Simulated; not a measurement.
Layered crystal of CdI2, relaxed:

```
Cd I
1.0
     4.24188    0.00000    0.00000
    -2.12094    3.67358    0.00000
     0.00000    0.00000   27.30350
Cd I
4 8
Direct
  0.00000 0.00000 0.56244
  0.66667 0.33333 0.31247
  0.66667 0.33333 0.81256
  0.66667 0.33333 0.06250
  0.33333 0.66667 0.37585
  0.33333 0.66667 0.12587
  0.33333 0.66667 0.87593
  0.00000 0.00000 0.99914
  0.66667 0.33333 0.49908
  0.00000 0.00000 0.74920
  0.33333 0.66667 0.62583
  0.00000 0.00000 0.24911
```

Level of theory: DFT PBE+D3(BJ), scalar-relativistic, plane waves, PAW. Cutoff 420 eV; k points 9×9×1 on the computed 12-atom cell (Γ-centred); Gaussian smearing, width 0.02 eV; no spin polarisation.

Problem. What does it cost to take out one layer and relax it free-standing?

Solution. 14.0 meV/Å² (73 meV/atom). The layer's area changes by 0.0 %. The gap on the mesh goes from 2.30 eV to 2.50 eV. The layer is isolated along c and computed on a 9×9×1 mesh.

Gaps are read on the k meshes alone.

Spin-orbit coupling is left out, which matters for the bands of heavy elements. An odd mesh misses points on the zone edge, so a gap read on it can be too wide.

The reference crystal is a form of CdI2, which isn't its usual structure.

Timing: of two of the runs behind this (PBE+D3(BJ) cell relaxation; inputs of 3 to 12 atoms), the shorter took 51 s of wall time and the longer 8 min, on one thread (processor not recorded). Launch command: `dft run input.yaml --threads 1 --pin off --max-ram 3072MiB --backend cpu --events-out ev --progress --plain --runs-dir out`. The program was a development build.
